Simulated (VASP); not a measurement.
Set up this calculation in VASP 6.6.1, as the native input.

- Task: electron localisation function
- Functional: PBEsol
- Potentials or basis: VASP PAW PBE potentials, release 64 (Te, Mg)
- Cutoff: 520 eV
- k mesh: 7 × 7 × 4
- Occupations: gaussian, width 0.02 eV
- Spin: no spin polarisation
- Further INCAR settings: ALGO = Fast; EDIFF = 1e-06

The structure of MgTe lies in POSCAR:

```
MgTe
1.0
    4.5200000000      0.0000000000      0.0000000000
   -2.2600000000      3.9144348251      0.0000000000
    0.0000000000      0.0000000000      7.3300000000
Te Mg
2 2
Direct
    0.6666666667      0.3333333333      0.8850000000
    0.3333333333      0.6666666667      0.3850000000
    0.6666666667      0.3333333333      0.5000000000
    0.3333333333      0.6666666667      0.0000000000
```

These files were run (other wordings do the same):

INCAR

```
PREC = Accurate
ENCUT = 520
EDIFF = 1E-6
ISMEAR = 0
SIGMA = 0.02
LREAL = False
LASPH = True
NELM = 80
ALGO = Fast
ISIF = 2
LWAVE = False
LCHARG = True
GGA = PS
LELF = True
```

KPOINTS

```
Automatic mesh
0
Gamma
  7 7 4
```

Potentials or basis: VASP PAW PBE potentials, release 64 (Te, Mg).

Launch:

```console
$ cat potpaw_PBE.64/Te/POTCAR potpaw_PBE.64/Mg/POTCAR > POTCAR
$ mpirun -np 1 vasp_std > vasp.out
```

It gave:

```
Pressure               : 1.2 GPa
Largest force          : 0.227 eV/Å
Band gap on the k mesh : 2.44 eV, direct
```

Caveat: the PAW data sets were made with another functional, which shifts forces and pressure a little; spin-orbit coupling is left out, which moves the levels of the heavy elements.

Run time: 26 s on 1 thread of Intel(R) Xeon(R) Platinum 8488C (Sapphire Rapids), with other jobs on the host, peak memory 0.26 GiB.
